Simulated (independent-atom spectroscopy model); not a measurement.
Peak areas are calculated for a homogeneous solid (computed cross sections, dipole angular factors, TPP-2M paths, tabulated binding energies of the elements, no chemical shifts). The TPP-2M gap parameter is set to 0, which shortens the paths if the solid is an insulator. Listed are full shells bound by more than 14 eV, with kinetic energy above 150 eV and area above 1 % of the strongest (a doublet is listed only if both partners pass the cuts on binding and kinetic energy, and then whole if its stronger partner passes 1 %); Auger lines and the 2s levels of N, O and F are left out, and shallow levels are bands in real solids. Conditions: photon energy 1486.7 eV, 90° between source and analyser; density 4.188 g/cm³.

**Question.** Which composition gives this spectrum?

```csv
binding energy (eV),relative intensity
16.9,10.9
17.7,7.6
73.5,20.8
88.6,23.0
91.4,11.9
122.9,6.5
139.8,13.6
162.5,24.1
163.6,12.3
230.9,35.4
443.9,80.5
451.4,55.5
665.3,49.7
703.2,23.5
827.2,16.3
1021.8,100.0
1044.9,49.6
1196.2,25.4
```

In this model the signal per atom, relative to the largest, is 1.00 for the peak at 443.9, 0.828 for the peak at 1021.8, 0.146 for the peak at 230.9.

A. Zn₂In₄S₇
B. ZnIn₂S₄
C. Zn₃In₂S₆
D. Zn₂In₂S₅

**Answer.** C. Assignments: 16.9 In 4d5/2, 17.7 In 4d3/2, 73.5 In 4p, 88.6 Zn 3p3/2, 91.4 Zn 3p1/2, 122.9 In 4s, 139.8 Zn 3s, 162.5 S 2p3/2, 163.6 S 2p1/2, 230.9 S 2s, 443.9 In 3d5/2, 451.4 In 3d3/2, 665.3 In 3p3/2, 703.2 In 3p1/2, 827.2 In 3s, 1021.8 Zn 2p3/2, 1044.9 Zn 2p1/2, 1196.2 Zn 2s. Intensity over signal per atom gives In 80.5/1.00 ≈ 81, Zn 100.0/0.828 ≈ 120, S 35.4/0.146 ≈ 240, in the ratio 2 : 3 : 6.
